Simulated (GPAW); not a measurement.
# Hf (Fm-3m) in GPAW: further runs, part 2 of 2

GPAW 26.7.0.

**4. Relaxation of cell and atoms, PBEsol, target pressure 20 GPa, at which the enthalpy is minimised**

Input file run.py:

```python
from ase import Atoms
from ase.filters import FrechetCellFilter
from ase.io import write
from ase.optimize import BFGS
from ase.units import GPa
from gpaw import GPAW, PW, setup_paths

setup_paths.insert(0, '.')

atoms = Atoms(['Hf'],
              cell=[[0.0, 2.22, 2.22],
                    [2.22, 0.0, 2.22],
                    [2.22, 2.22, 0.0]],
              scaled_positions=[[0.0, 0.0, 0.0]],
              pbc=True)

calc = GPAW(mode=PW(600),
            xc='PBEsol',
            kpts={'size': (10, 10, 10), 'gamma': True},
            occupations={'name': 'fermi-dirac', 'width': 0.05},
            nbands=14,
            convergence={'density': 1e-05, 'forces': 0.0001},
            maxiter=150,
            txt='gpaw.txt')
atoms.calc = calc
opt = BFGS(FrechetCellFilter(atoms, scalar_pressure=20 * GPa), trajectory='relax.traj', logfile='-')
done = opt.run(fmax=0.02, steps=60)
calc.write('gs.gpw')
write('result.traj', atoms)
print('Converged:', done)
print('Cell:', atoms.cell.cellpar().round(4))
print('Volume:', round(atoms.get_volume(), 4))
print(atoms.get_scaled_positions().round(5))
```

Potentials or basis: PAW data sets generated in the run's folder for this functional, pw.

Launch:

```console
> gpaw-setup -f PBEsol Hf
> OMP_NUM_THREADS=1 python run.py
```

gpaw.txt:

```text
__  _  _
 | _ |_)|_||  |
 |__||  | ||/\| - 26.7.0

Input parameters:
  mode=PW(ecut=600.0),
  convergence={'density': 1e-05, 'forces': 0.0001},
  kpts=MonkhorstPack(size=(10, 10, 10), gamma=True),
  maxiter=150,
  nbands=14,
  occupations=Occupations(name='fermi-dirac', width=0.05),
  xc=XC(name='PBEsol')

Diagonalizing LCAO Hamiltonian
Converting LCAO to pw mode

       Hf

Atoms  # Å, Bohr magnetons
|   | symbol |        x |        y |        z |    initial magnetic moments |
|---|--------|----------|----------|----------|-----------------------------|
| 0 |     Hf | 0.000000 | 0.000000 | 0.000000 | ( 0.0000,  0.0000,  0.0000) |

Unit cell  # Å
| periodic |        x |        y |        z |  lengths |    angles |
|----------|----------|----------|----------|----------|-----------|
|      yes | 0.000000 | 2.220000 | 2.220000 | 3.139554 | 60.000000 |
|      yes | 2.220000 | 0.000000 | 2.220000 | 3.139554 | 60.000000 |
|      yes | 2.220000 | 2.220000 | 0.000000 | 3.139554 | 60.000000 |

Number of symmetries: 48
Symmetry operations  # r_c * U_cc + t_c -> r_c
|    | kind |            matrix            |
|----|------|------------------------------|
|  0 |  σ   |  1, 0, 0,  1, 0,-1,  1,-1, 0 |
|  1 |  C2  |  1, 0, 0,  1,-1, 0,  1, 0,-1 |
|  2 |  E   |  1, 0, 0,  0, 1, 0,  0, 0, 1 |
|  3 |  σ   |  1, 0, 0,  0, 0, 1,  0, 1, 0 |
|  4 |  C4  |  1, 0,-1,  1, 0, 0,  1,-1, 0 |
|  5 |  S6  |  1, 0,-1,  1,-1, 0,  1, 0, 0 |
|  6 |  σ   |  1, 0,-1,  0, 1,-1,  0, 0,-1 |
|  7 |  C3  |  1, 0,-1,  0, 0,-1,  0, 1,-1 |
|  8 |  S6  |  1,-1, 0,  1, 0, 0,  1, 0,-1 |
[... 149 lines left out ...]
SCF iterations
|iter     | |      energy | eigst |  dens |force |
|---------|-|-------------|-------|-------|------|
|iter:   1| |   -8.102032 | -0.25 |       |      |
|iter:   2| |   -8.085675 | -3.05 | -1.32 |      |
|iter:   3| |   -8.005814 | -2.03 | -1.35 |      |
|iter:   4| |   -8.009440 | -3.39 | -1.97 |      |
|iter:   5| |   -8.010341c| -4.73 | -2.39 |      |
|iter:   6| |   -8.010346c| -6.87 | -3.73 |      |
|iter:   7| |   -8.010347c| -7.98c| -4.18 |      |
|iter:   8| |   -8.010347c| -9.54c| -5.55c|      |
|iter:   9| |   -8.010347c|-10.23c| -6.03c|-25.00c|

Converged in 9 steps
Energy contributions relative to reference atoms: (reference = -409762.375317)

Energy contributions:
  Kinetic:           6.107693
  Coulomb:          -5.612537
  Zero:             -0.498581
  External:          0.000000
  Xc:               -8.001371
  Entropy:          -0.011102
  Spinorbit:         0.000000
  ----------------------------
  Free energy:      -8.015898
  Extrapolated:     -8.010347
[... 25 lines left out ...]
Stress tensor  # eV/Ang^3
|         x |         y |         z |
|-----------|-----------|-----------|
|  0.007575 | -0.000000 | -0.000000 |
| -0.000000 |  0.007575 |  0.000000 |
| -0.000000 |  0.000000 |  0.007575 |

Forces  # eV/Ang
|       x |        y |        z |
|---------|----------|----------|
| 0.00000 | -0.00000 | -0.00000 |  # Hf   0

Interpolating wave functions to new cell

       Hf

Atoms  # Å, Bohr magnetons
|   | symbol |        x |         y |         z |    initial magnetic moments |
|---|--------|----------|-----------|-----------|-----------------------------|
| 0 |     Hf | 0.000000 | -0.000000 | -0.000000 | ( 0.0000,  0.0000,  0.0000) |

Unit cell  # Å
| periodic |        x |         y |         z |  lengths |    angles |
|----------|----------|-----------|-----------|----------|-----------|
|      yes | 0.000000 |  2.129990 |  2.129990 | 3.012260 | 60.000000 |
[... 220 lines left out ...]
| -0.097146 |  0.000000 |  0.000000 |
|  0.000000 | -0.097146 | -0.000000 |
|  0.000000 | -0.000000 | -0.097146 |

Forces  # eV/Ang
|        x |        y |        z |
|----------|----------|----------|
| -0.00000 | -0.00000 | -0.00000 |  # Hf   0

Interpolating wave functions to new cell

       Hf

Atoms  # Å, Bohr magnetons
|   | symbol |        x |        y |        z |    initial magnetic moments |
|---|--------|----------|----------|----------|-----------------------------|
| 0 |     Hf | 0.000000 | 0.000000 | 0.000000 | ( 0.0000,  0.0000,  0.0000) |

Unit cell  # Å
| periodic |         x |        y |         z |  lengths |    angles |
|----------|-----------|----------|-----------|----------|-----------|
|      yes | -0.000000 | 2.110115 |  2.110115 | 2.984153 | 60.000000 |
|      yes |  2.110115 | 0.000000 |  2.110115 | 2.984153 | 60.000000 |
|      yes |  2.110115 | 2.110115 | -0.000000 | 2.984153 | 60.000000 |

Number of symmetries: 48
Symmetry operations  # r_c * U_cc + t_c -> r_c
|    | kind |            matrix            |
|----|------|------------------------------|
|  0 |  σ   |  1, 0, 0,  1, 0,-1,  1,-1, 0 |
|  1 |  C2  |  1, 0, 0,  1,-1, 0,  1, 0,-1 |
|  2 |  E   |  1, 0, 0,  0, 1, 0,  0, 0, 1 |
|  3 |  σ   |  1, 0, 0,  0, 0, 1,  0, 1, 0 |
|  4 |  C4  |  1, 0,-1,  1, 0, 0,  1,-1, 0 |
|  5 |  S6  |  1, 0,-1,  1,-1, 0,  1, 0, 0 |
|  6 |  σ   |  1, 0,-1,  0, 1,-1,  0, 0,-1 |
|  7 |  C3  |  1, 0,-1,  0, 0,-1,  0, 1,-1 |
|  8 |  S6  |  1,-1, 0,  1, 0, 0,  1, 0,-1 |
[... 149 lines left out ...]
SCF iterations
|iter     | |      energy | eigst |  dens |force |
|---------|-|-------------|-------|-------|------|
|iter:   1| |   -7.862552 | -1.03 |       |      |
|iter:   2| |   -7.859853 | -4.20 | -1.89 |      |
|iter:   3| |   -7.846774 | -3.04 | -1.93 |      |
|iter:   4| |   -7.847266 | -4.57 | -2.79 |      |
|iter:   5| |   -7.847519c| -5.73 | -3.11 |      |
|iter:   6| |   -7.847520c| -7.96c| -4.38 |      |
|iter:   7| |   -7.847520c| -7.87c| -4.77 |      |
|iter:   8| |   -7.847520c| -9.34c| -5.80c|      |
|iter:   9| |   -7.847520c|-10.13c| -6.25c|-25.28c|

Converged in 9 steps
Energy contributions relative to reference atoms: (reference = -409762.375317)

Energy contributions:
  Kinetic:          18.535167
  Coulomb:         -15.370404
  Zero:             -0.501607
  External:          0.000000
  Xc:              -10.504750
  Entropy:          -0.011852
  Spinorbit:         0.000000
  ----------------------------
  Free energy:      -7.853446
  Extrapolated:     -7.847520
[... 25 lines left out ...]
Stress tensor  # eV/Ang^3
|         x |         y |         z |
|-----------|-----------|-----------|
| -0.126792 | -0.000000 |  0.000000 |
| -0.000000 | -0.126792 |  0.000000 |
|  0.000000 |  0.000000 | -0.126792 |

Forces  # eV/Ang
|       x |       y |       z |
|---------|---------|---------|
| 0.00000 | 0.00000 | 0.00000 |  # Hf   0

Interpolating wave functions to new cell

       Hf

Atoms  # Å, Bohr magnetons
|   | symbol |        x |        y |        z |    initial magnetic moments |
|---|--------|----------|----------|----------|-----------------------------|
| 0 |     Hf | 0.000000 | 0.000000 | 0.000000 | ( 0.0000,  0.0000,  0.0000) |

Unit cell  # Å
| periodic |        x |        y |         z |  lengths |    angles |
|----------|----------|----------|-----------|----------|-----------|
|      yes | 0.000000 | 2.111390 |  2.111390 | 2.985957 | 60.000000 |
|      yes | 2.111390 | 0.000000 |  2.111390 | 2.985957 | 60.000000 |
|      yes | 2.111390 | 2.111390 | -0.000000 | 2.985957 | 60.000000 |

Number of symmetries: 48
Symmetry operations  # r_c * U_cc + t_c -> r_c
|    | kind |            matrix            |
|----|------|------------------------------|
|  0 |  σ   |  1, 0, 0,  1, 0,-1,  1,-1, 0 |
|  1 |  C2  |  1, 0, 0,  1,-1, 0,  1, 0,-1 |
|  2 |  E   |  1, 0, 0,  0, 1, 0,  0, 0, 1 |
|  3 |  σ   |  1, 0, 0,  0, 0, 1,  0, 1, 0 |
|  4 |  C4  |  1, 0,-1,  1, 0, 0,  1,-1, 0 |
|  5 |  S6  |  1, 0,-1,  1,-1, 0,  1, 0, 0 |
|  6 |  σ   |  1, 0,-1,  0, 1,-1,  0, 0,-1 |
|  7 |  C3  |  1, 0,-1,  0, 0,-1,  0, 1,-1 |
|  8 |  S6  |  1,-1, 0,  1, 0, 0,  1, 0,-1 |
[... 149 lines left out ...]
SCF iterations
|iter     | |      energy | eigst |  dens |force |
|---------|-|-------------|-------|-------|------|
|iter:   1| |   -7.851884 | -3.39 |       |      |
|iter:   2| |   -7.851874 | -6.56 | -3.08 |      |
|iter:   3| |   -7.851825c| -5.43 | -3.12 |      |
|iter:   4| |   -7.851827c| -6.95 | -3.97 |      |
|iter:   5| |   -7.851828c| -8.11c| -4.30 |      |
|iter:   6| |   -7.851828c| -9.32c| -5.55c|      |
|iter:   7| |   -7.851828c| -9.97c| -5.96c|-26.17c|

Converged in 7 steps
Energy contributions relative to reference atoms: (reference = -409762.375317)

Energy contributions:
  Kinetic:          18.378353
  Coulomb:         -15.249572
  Zero:             -0.501624
  External:          0.000000
  Xc:              -10.473079
  Entropy:          -0.011813
  Spinorbit:         0.000000
  ----------------------------
  Free energy:      -7.857735
  Extrapolated:     -7.851828
[... 25 lines left out ...]
Stress tensor  # eV/Ang^3
|         x |         y |         z |
|-----------|-----------|-----------|
| -0.124813 | -0.000000 |  0.000000 |
| -0.000000 | -0.124813 |  0.000000 |
|  0.000000 |  0.000000 | -0.124813 |

Forces  # eV/Ang
|       x |        y |        z |
|---------|----------|----------|
| 0.00000 | -0.00000 | -0.00000 |  # Hf   0

# Writing to gs.gpw (mode='')
```

What came out:

```
Free energy                                            : -7.8577 eV
Relaxed volume                                         : 18.83 Å³/atom
Relaxed cell                                           : a = 2.986 Å, b = 2.986 Å, c = 2.986 Å, α = 60.00°, β = 60.00°, γ = 60.00°
Space group after relaxing (to 0.05 Å)                 : Fm-3m (No. 225)
Energy change on relaxing (the enthalpy is what falls) : +158.5 meV/atom
Ionic steps                                            : 4
Pressure after relaxing                                : 20.0 GPa
Band gap on the k mesh                                 : none (metal or under the smearing width)
```

Step by step:
```tsv
step	energy change (eV)	largest force (eV/Å)	pressure (GPa)	volume (Å³)
1	0.0000	0.0000	-1.21	21.88
2	0.1026	0.0000	15.56	19.33
3	0.1628	0.0000	20.31	18.79
4	0.1585	0.0000	20.00	18.83
```

Final structure:
```cif
data_structure
_symmetry_space_group_name_H-M 'P 1'
_symmetry_Int_Tables_number 1
_cell_length_a 2.9860
_cell_length_b 2.9860
_cell_length_c 2.9860
_cell_angle_alpha 60.000
_cell_angle_beta 60.000
_cell_angle_gamma 60.000
_cell_volume 18.83
loop_
_atom_site_label
_atom_site_type_symbol
_atom_site_fract_x
_atom_site_fract_y
_atom_site_fract_z
_atom_site_occupancy
Hf1 Hf 0.00000 0.00000 0.00000 1
```

Caveat: the real-space grid changes only in steps as the cell moves.

**5. Relaxation of cell and atoms, PBEsol, target pressure 30 GPa, at which the enthalpy is minimised**

run.py, as its differences from that of step 4:

```diff
@@ -25,3 +25,3 @@
 atoms.calc = calc
-opt = BFGS(FrechetCellFilter(atoms, scalar_pressure=20 * GPa), trajectory='relax.traj', logfile='-')
+opt = BFGS(FrechetCellFilter(atoms, scalar_pressure=30 * GPa), trajectory='relax.traj', logfile='-')
 done = opt.run(fmax=0.02, steps=60)
```

Potentials or basis: PAW data sets generated in the run's folder for this functional, pw.

Launch:

```console
> gpaw-setup -f PBEsol Hf
> OMP_NUM_THREADS=1 python run.py
```

gpaw.txt:

```text
__  _  _
 | _ |_)|_||  |
 |__||  | ||/\| - 26.7.0

Input parameters:
  mode=PW(ecut=600.0),
  convergence={'density': 1e-05, 'forces': 0.0001},
  kpts=MonkhorstPack(size=(10, 10, 10), gamma=True),
  maxiter=150,
  nbands=14,
  occupations=Occupations(name='fermi-dirac', width=0.05),
  xc=XC(name='PBEsol')

Diagonalizing LCAO Hamiltonian
Converting LCAO to pw mode

       Hf

Atoms  # Å, Bohr magnetons
|   | symbol |        x |        y |        z |    initial magnetic moments |
|---|--------|----------|----------|----------|-----------------------------|
| 0 |     Hf | 0.000000 | 0.000000 | 0.000000 | ( 0.0000,  0.0000,  0.0000) |

Unit cell  # Å
| periodic |        x |        y |        z |  lengths |    angles |
|----------|----------|----------|----------|----------|-----------|
|      yes | 0.000000 | 2.220000 | 2.220000 | 3.139554 | 60.000000 |
|      yes | 2.220000 | 0.000000 | 2.220000 | 3.139554 | 60.000000 |
|      yes | 2.220000 | 2.220000 | 0.000000 | 3.139554 | 60.000000 |

Number of symmetries: 48
Symmetry operations  # r_c * U_cc + t_c -> r_c
|    | kind |            matrix            |
|----|------|------------------------------|
|  0 |  σ   |  1, 0, 0,  1, 0,-1,  1,-1, 0 |
|  1 |  C2  |  1, 0, 0,  1,-1, 0,  1, 0,-1 |
|  2 |  E   |  1, 0, 0,  0, 1, 0,  0, 0, 1 |
|  3 |  σ   |  1, 0, 0,  0, 0, 1,  0, 1, 0 |
|  4 |  C4  |  1, 0,-1,  1, 0, 0,  1,-1, 0 |
[... 483 lines left out ...]
|  3 |  σ   |  1, 0, 0,  0, 0, 1,  0, 1, 0 |
|  4 |  C4  |  1, 0,-1,  1, 0, 0,  1,-1, 0 |
|  5 |  S6  |  1, 0,-1,  1,-1, 0,  1, 0, 0 |
|  6 |  σ   |  1, 0,-1,  0, 1,-1,  0, 0,-1 |
|  7 |  C3  |  1, 0,-1,  0, 0,-1,  0, 1,-1 |
|  8 |  S6  |  1,-1, 0,  1, 0, 0,  1, 0,-1 |
[... 201 lines left out ...]
Stress tensor  # eV/Ang^3
|         x |         y |         z |
|-----------|-----------|-----------|
| -0.188966 | -0.000000 |  0.000000 |
| -0.000000 | -0.188966 |  0.000000 |
|  0.000000 |  0.000000 | -0.188966 |

Forces  # eV/Ang
|       x |       y |        z |
|---------|---------|----------|
| 0.00000 | 0.00000 | -0.00000 |  # Hf   0

Interpolating wave functions to new cell

       Hf

Atoms  # Å, Bohr magnetons
|   | symbol |         x |        y |         z |    initial magnetic moments |
|---|--------|-----------|----------|-----------|-----------------------------|
| 0 |     Hf | -0.000000 | 0.000000 | -0.000000 | ( 0.0000,  0.0000,  0.0000) |

Unit cell  # Å
| periodic |        x |        y |         z |  lengths |    angles |
|----------|----------|----------|-----------|----------|-----------|
|      yes | 0.000000 | 2.074048 |  2.074048 | 2.933147 | 60.000000 |
|      yes | 2.074048 | 0.000000 |  2.074048 | 2.933147 | 60.000000 |
|      yes | 2.074048 | 2.074048 | -0.000000 | 2.933147 | 60.000000 |

Number of symmetries: 48
Symmetry operations  # r_c * U_cc + t_c -> r_c
|    | kind |            matrix            |
|----|------|------------------------------|
|  0 |  σ   |  1, 0, 0,  1, 0,-1,  1,-1, 0 |
|  1 |  C2  |  1, 0, 0,  1,-1, 0,  1, 0,-1 |
|  2 |  E   |  1, 0, 0,  0, 1, 0,  0, 0, 1 |
|  3 |  σ   |  1, 0, 0,  0, 0, 1,  0, 1, 0 |
|  4 |  C4  |  1, 0,-1,  1, 0, 0,  1,-1, 0 |
|  5 |  S6  |  1, 0,-1,  1,-1, 0,  1, 0, 0 |
|  6 |  σ   |  1, 0,-1,  0, 1,-1,  0, 0,-1 |
|  7 |  C3  |  1, 0,-1,  0, 0,-1,  0, 1,-1 |
|  8 |  S6  |  1,-1, 0,  1, 0, 0,  1, 0,-1 |
[... 199 lines left out ...]
Stress tensor  # eV/Ang^3
|         x |         y |         z |
|-----------|-----------|-----------|
| -0.187237 |  0.000000 | -0.000000 |
|  0.000000 | -0.187237 | -0.000000 |
| -0.000000 | -0.000000 | -0.187237 |

Forces  # eV/Ang
|       x |       y |        z |
|---------|---------|----------|
| 0.00000 | 0.00000 | -0.00000 |  # Hf   0

# Writing to gs.gpw (mode='')
```

stdout:

```text
Step          Energy          fmax
BFGS:    0       -3.918579        4.263083
BFGS:    1       -4.359385        0.471110
BFGS:    2       -4.364388        0.030669
BFGS:    3       -4.364409        0.000145
Converged: True
Cell: [ 2.9331  2.9331  2.9331 60.     60.     60.    ]
Volume: 17.8438
[[0. 0. 0.]]
```

Results:

* Free energy: -7.7056 eV
* Relaxed volume: 17.84 Å³/atom
* Relaxed cell: a = 2.933 Å, b = 2.933 Å, c = 2.933 Å, α = 60.00°, β = 60.00°, γ = 60.00°
* Space group after relaxing (to 0.05 Å): Fm-3m (No. 225)
* Energy change on relaxing (the enthalpy is what falls): +311.1 meV/atom
* Ionic steps: 4
* Pressure after relaxing: 30.0 GPa
* Band gap on the k mesh: none (metal or under the smearing width)

Step by step:
```tsv
step	energy change (eV)	largest force (eV/Å)	pressure (GPa)	volume (Å³)
1	0.0000	0.0000	-1.21	21.88
2	0.2441	0.0000	25.86	18.23
3	0.3158	0.0000	30.28	17.82
4	0.3111	0.0000	30.00	17.84
```

Final structure:
```yaml
crystal:
  lattice:
    - [0.00000, 2.07405, 2.07405]
    - [2.07405, 0.00000, 2.07405]
    - [2.07405, 2.07405, 0.00000]
  atoms:
    - { symbol: Hf, position: [0.00000, 0.00000, 0.00000] }
```

Caveat: the real-space grid changes only in steps as the cell moves; the volume moved by over 15 % at a fixed basis, so the end points are rough. Spin-orbit coupling is left out, which matters for the levels of Hf.

**6. Summary**

| cell | target pressure | gap on the mesh (eV) | pressure (GPa) |
| --- | --- | --- | --- |
| relaxed to 5 GPa | 5 GPa | none | 5.1 |
| relaxed to 10 GPa | 10 GPa | none | 10.0 |
| relaxed to 20 GPa | 20 GPa | none | 20.0 |
| relaxed to 30 GPa | 30 GPa | none | 30.0 |

Alike in all rows: task relaxation of cell and atoms; level PBEsol; potentials or basis PAW data sets generated in the run's folder for this functional, pw; no spin polarisation; k mesh 10 × 10 × 10; cutoff (eV) 600; smearing fermi-dirac 0.05 eV.

Caveats: the real-space grid changes only in steps as the cell moves; the volume moved by over 15 % at a fixed basis, so the end points are rough (some runs).

Total energies depend on the potentials used, so only differences within one code and one set of settings carry meaning.
